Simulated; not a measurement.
# How AgNO2 converges under other mixers and occupations, part 2 of 2

Aim: run AgNO2 with the default SCF settings, then change one group of settings at a time and see what moves: the number of iterations, the state or the numbers. We look at AgNO2: the deposited crystal structure (space group Imm2), with 4 atoms per cell. Source: COD entry 2105346, which need not be the ambient phase.

DFT PBEsol, PAW, plane waves, scalar-relativistic.

## Step 6: Methfessel–Paxton smearing, width 0.3 eV

Input file input.yaml:

```yaml
crystal:
  lattice:
    - [-1.764, 3.086, 2.5905]
    - [1.764, -3.086, 2.5905]
    - [1.764, 3.086, -2.5905]
  atoms:
    - { symbol: "N", position: [0.4446, 0.4446, 0.0] }
    - { symbol: Ag, position: [0.0, 0.0, 0.0] }
    - { symbol: O, position: [0.7448, 0.5747, 0.1701] }
    - { symbol: O, position: [0.4046, 0.5747, 0.8299] }
hamiltonian:
  xc: pbesol
  pseudopotentials: { kind: paw }
basis:
  ecutwfc: 420
kpoints:
  mp_grid: { grid: [6, 8, 7] }
scf:
  occupations: { method: methfessel_paxton, width: 0.3 }
  lower_state_search: "off"
  max_iter: 70
output:
  forces: true
  stress: true
```

Started as:

```bash
> dft run input.yaml --threads 2 --pin off --max-ram 5120MiB --backend cpu --events-out ev --progress --plain --runs-dir out
```

Standard output, shortened:

```text
[... 27 lines as in an earlier run ...]
SCF iter   1: F=—  HF=-9017.941485 eV  |F-HF|=—  |Δ(HF+E_count)|=         —  Δρ=1.08e-2  dr2=5.02e-2  ethr=1.77e-3  ⟨swp⟩=5.3  Hψ=16062  notcnv=0
[...]
SCF iter   7: F=-9017.927278 eV  HF=-9017.927278 eV  |F-HF|=3.82e-8  |Δ(HF+E_count)|=   5.19e-7  S|Δr|=    0.00e0  Δρ=1.03e-5  dr2=2.81e-8  ethr=2.78e-10  ⟨swp⟩=3.5  Hψ=16147  notcnv=0
[...]
SCF converged after 7 iterations
Stability not checked: this state was not tested for a lower state beside it, because cold or Methfessel-Paxton smearing, or corrected tetrahedra, fill the levels in a way that the test cannot read (fill_not_monotonic; see scf.lower_state_search)
Free energy (F): -9017.927278 eV
[...]
E sigma→0 (E₀):  -9017.927300 eV
Entropy (-TS):   0.000091 eV (0.023 meV/atom)
Fermi energy:    6.777753 eV
Step filling:    the computed levels leave a gap of 1.5066 eV = 5.0 smearing widths at the electron count; against every level under it full and every level over it empty, smearing changes F+E_penalty+E_count by +5.61e-3 meV and its σ→0 estimate by -0.017 meV
[...]
--- Forces (eV/Å), atoms counted from 1 ---
  atom   1  N      0.00003231     0.00004507    -0.49305916
  atom   2  Ag     0.00000382     0.00002335     0.21114489
  atom   3  O     -0.00003573     0.39124657     0.14097526
  atom   4  O     -0.00000046    -0.39123221     0.14086942
[...]
--- Stress (GPa, compression-positive) ---
       -0.690843      -0.000197      -0.000328
       -0.000197       1.484749      -0.000056
       -0.000328      -0.000056      -3.875478
  P = ⅓ Tr σ = -1.0272 GPa (-10.272 kbar)
```

Run time: 33 s. Hardware: 2 threads of AMD EPYC (Zen 3), shared host; peak memory 0.5 GiB.

7 iterations, as in the default run; free energy unchanged, zero-width estimate unchanged.

## Step 7: Cold smearing, width 0.3 eV

input.yaml: that of step 6 with these lines changed.

```diff
@@ -18,3 +18,3 @@
 scf:
-  occupations: { method: methfessel_paxton, width: 0.3 }
+  occupations: { method: cold, width: 0.3 }
   lower_state_search: "off"
```

Started as:

```bash
> dft run input.yaml --threads 2 --pin off --max-ram 5120MiB --backend cpu --events-out ev --progress --plain --runs-dir out
```

Standard output, shortened:

```text
[... 27 lines as in an earlier run ...]
SCF iter   1: F=—  HF=-9017.941072 eV  |F-HF|=—  |Δ(HF+E_count)|=         —  Δρ=1.08e-2  dr2=5.02e-2  ethr=1.77e-3  ⟨swp⟩=5.3  Hψ=16062  notcnv=0
[...]
SCF iter  10: F=-9017.927283 eV  HF=-9017.927283 eV  |F-HF|=5.28e-10  |Δ(HF+E_count)|=   2.81e-8  S|Δr|=  6.50e-11  Δρ=1.50e-6  dr2=7.46e-10  ethr=7.80e-11  ⟨swp⟩=2.3  Hψ=12800  notcnv=0
[...]
SCF converged after 10 iterations
[... 1 line as in an earlier run ...]
Free energy (F): -9017.927283 eV
F+E_penalty+E_count: -9017.927283 eV  (lagrangian_ev)
[...]
E sigma→0 (E₀):  -9017.927283 eV
Entropy (-TS):   0.000000 eV (0.000 meV/atom)
Fermi energy:    6.915084 eV
Smearing:        width narrowed from 0.3000 eV (input) to 0.2170 eV after iteration 7, whose occupations did not sum to the number of electrons (Fermi level in a gap)
Step filling:    the computed levels leave a gap of 1.5066 eV = 6.9 smearing widths at the electron count; against every level under it full and every level over it empty, smearing changes F+E_penalty+E_count by -2.81e-8 meV and its σ→0 estimate by -4.35e-6 meV
[...]
--- Forces (eV/Å), atoms counted from 1 ---
  atom   1  N      0.00003185    -0.00005490    -0.49320295
  atom   2  Ag     0.00000393     0.00000338     0.21114682
  atom   3  O     -0.00003548     0.39138045     0.14108229
  atom   4  O     -0.00000031    -0.39134977     0.14096527
[...]
--- Stress (GPa, compression-positive) ---
       -0.691245      -0.000197      -0.000329
       -0.000197       1.484809       0.000035
       -0.000329       0.000035      -3.875428
  P = ⅓ Tr σ = -1.0273 GPa (-10.273 kbar)
```

Run time: 53 s. Hardware: 2 threads of AMD EPYC (Zen 3), shared host; peak memory 0.5 GiB.

10 iterations against 7; free energy unchanged, zero-width estimate unchanged, the program narrowed the width to 0.22 eV on its way.

## Step 8: Fixed occupations

input.yaml: that of step 7 with these lines changed.

```diff
@@ -18,3 +18,3 @@
 scf:
-  occupations: { method: cold, width: 0.3 }
+  occupations: { method: fixed }
   lower_state_search: "off"
```

Started as:

```bash
> dft run input.yaml --threads 2 --pin off --max-ram 5120MiB --backend cpu --events-out ev --progress --plain --runs-dir out
```

Standard output, shortened:

```text
[... 27 lines as in an earlier run ...]
SCF iter   1: F=—  HF=-9017.941478 eV  |F-HF|=—  |Δ(HF+E_count)|=         —  Δρ=1.08e-2  dr2=5.03e-2  ethr=1.77e-3  ⟨swp⟩=4.6  Hψ=14496  notcnv=0  defer=302
[...]
SCF iter   7: F=-9017.927283 eV  HF=-9017.927283 eV  |F-HF|=1.88e-8  |Δ(HF+E_count)|=   5.22e-7  Δρ=1.22e-5  dr2=5.11e-8  ethr=2.78e-10  ⟨swp⟩=3.4  Hψ=16209  notcnv=0
[...]
SCF converged after 7 iterations
Free energy (F): -9017.927283 eV
[...]
E sigma→0 (E₀):  -9017.927283 eV
Fermi energy:    6.000180 eV
[...]
--- Forces (eV/Å), atoms counted from 1 ---
  atom   1  N      0.00003179     0.00015939    -0.49324816
  atom   2  Ag     0.00000395     0.00005277     0.21116700
  atom   3  O     -0.00003546     0.39133730     0.14104702
  atom   4  O     -0.00000030    -0.39134338     0.14095052
[...]
--- Stress (GPa, compression-positive) ---
       -0.691238      -0.000197      -0.000329
       -0.000197       1.484955      -0.000164
       -0.000329      -0.000163      -3.875497
  P = ⅓ Tr σ = -1.0273 GPa (-10.273 kbar)
```

Run time: 34 s. Hardware: 2 threads of AMD EPYC (Zen 3), shared host; peak memory 0.5 GiB.

The count stays at 7. Against the default run: free energy unchanged, zero-width estimate unchanged.

## Step 9: Fermi–Dirac width 0.003 eV, no switch to direct minimisation

input.yaml: that of step 8 with these lines changed.

```diff
@@ -18,5 +18,7 @@
 scf:
-  occupations: { method: fixed }
+  occupations: { method: fermi_dirac, width: 0.003 }
   lower_state_search: "off"
+  algorithm: density_mixing
   max_iter: 70
+  mixing: {}
 output:
```

Started as:

```bash
> dft run input.yaml --threads 2 --pin off --max-ram 5120MiB --backend cpu --events-out ev --progress --plain --runs-dir out
```

Standard output, shortened:

```text
[... 27 lines as in an earlier run ...]
SCF iter   1: F=—  HF=-9017.941490 eV  |F-HF|=—  |Δ(HF+E_count)|=         —  Δρ=1.08e-2  dr2=5.02e-2  ethr=1.77e-3  ⟨swp⟩=6.2  Hψ=17015  notcnv=0
[...]
SCF iter   7: F=-9017.927283 eV  HF=-9017.927283 eV  |F-HF|=3.92e-8  |Δ(HF+E_count)|=   5.26e-7  Δρ=1.01e-5  dr2=2.74e-8  ethr=2.78e-10  ⟨swp⟩=3.4  Hψ=16139  notcnv=0
[...]
SCF converged after 7 iterations
Free energy (F): -9017.927283 eV
[...]
E sigma→0 (E₀):  -9017.927283 eV
Fermi energy:    6.753579 eV
[...]
--- Forces (eV/Å), atoms counted from 1 ---
  atom   1  N      0.00003180     0.00003343    -0.49325918
  atom   2  Ag     0.00000400     0.00002003     0.21116906
  atom   3  O     -0.00003547     0.39134708     0.14105243
  atom   4  O     -0.00000026    -0.39133086     0.14094576
[...]
--- Stress (GPa, compression-positive) ---
       -0.691241      -0.000197      -0.000329
       -0.000197       1.484915      -0.000045
       -0.000329      -0.000045      -3.875520
  P = ⅓ Tr σ = -1.0273 GPa (-10.273 kbar)
```

It took 38 s on 2 threads of AMD EPYC (Zen 3), shared host; peak memory 0.51 GiB.

7 iterations, as in the default run; free energy unchanged, zero-width estimate unchanged.

## Step 10: Comparison

```tsv
step	settings	iterations	time	against the default run
2	default SCF settings	7	38 s	reference
3	linear mixing, β 0.2, no preconditioner	23	55 s	the same free energy
4	Fermi–Dirac smearing, width 0.15 eV	7	32 s	free energy shifted by -0.1 meV/atom, zero-width estimate shifted by +0.3 meV/atom, forces change by up to 0.005 eV/Å
5	Anderson, β 0.8, backtracking line search	7	31 s	the same free energy
6	Methfessel–Paxton smearing, width 0.3 eV	7	33 s	free energy unchanged, zero-width estimate unchanged
7	cold smearing, width 0.3 eV	10	53 s	free energy unchanged, zero-width estimate unchanged, the program narrowed the width to 0.22 eV on its way
8	fixed occupations	7	34 s	free energy unchanged, zero-width estimate unchanged
9	Fermi–Dirac width 0.003 eV, no switch to direct minimisation	7	38 s	free energy unchanged, zero-width estimate unchanged
```

Decimal logarithm of the largest residual (eV) by iteration, counted through all cycles of a run:

```csv
iteration,step 2,step 3,step 4,step 5,step 6,step 7,step 8,step 9
1,-1.3,-1.3,-1.3,-1.3,-1.3,-1.3,-1.3,-1.3
2,-2.3,-1.9,-2.3,-1.3,-2.3,-2.3,-2.3,-2.3
3,-3.1,-2.3,-3.1,-2.5,-3.1,-3.1,-3.1,-3.1
4,-4.0,-2.8,-4.0,-3.8,-4.0,-4.0,-4.0,-4.0
5,-5.1,-3.1,-5.1,-5.1,-5.1,-5.1,-5.1,-5.1
7,-7.3,-3.7,-7.4,-7.7,-7.6,-7.6,-7.3,-7.6
9,-,-4.2,-,-,-,-6.8,-,-
11,-,-4.6,-,-,-,-,-,-
13,-,-5.0,-,-,-,-,-,-
15,-,-5.5,-,-,-,-,-,-
17,-,-5.9,-,-,-,-,-,-
19,-,-6.3,-,-,-,-,-,-
21,-,-6.7,-,-,-,-,-,-
23,-,-7.1,-,-,-,-,-,-
```

## Step 11: What came out

What follows sums up all 2 parts.

| quantity | value |
| --- | --- |
| default run | 7 iterations, with a gap of 1.51 eV on the k-mesh |
| fewest iterations to that state among the runs shown | 7 (default SCF settings) |
| most iterations to it | 23 (linear mixing, β 0.2, no preconditioner) |
| runs that end in another state, among changes of path alone | 0 |
| largest shift of the free energy by occupations, cutoff, mesh or field | -0.1 meV/atom (Fermi–Dirac smearing, width 0.15 eV) |

What this shows: The default and the runs that change only the path, 3 in all, end in one state, in 7 to 23 iterations. Occupations, cutoff, mesh and fields change the problem that is solved, not just the path; the largest shift here is that of “Fermi–Dirac smearing, width 0.15 eV”. Other settings tried on this cell gave no result: Broyden, β 1.5, history 8 (input refused); negative β (input refused); iteration limit 5 (not converged after 5 iterations, still settling). Counts include iterations that the program adds to test a close, so a difference of one or two ranks nothing. The starting density is a sum of atomic densities corrected by a trained network, so it is already close to self-consistency. The mesh has less symmetry than the lattice, which lowers the symmetry of the run.

These are semilocal Kohn-Sham gaps, which aren't the measured quantity. Such gaps usually fall short of the measured ones.
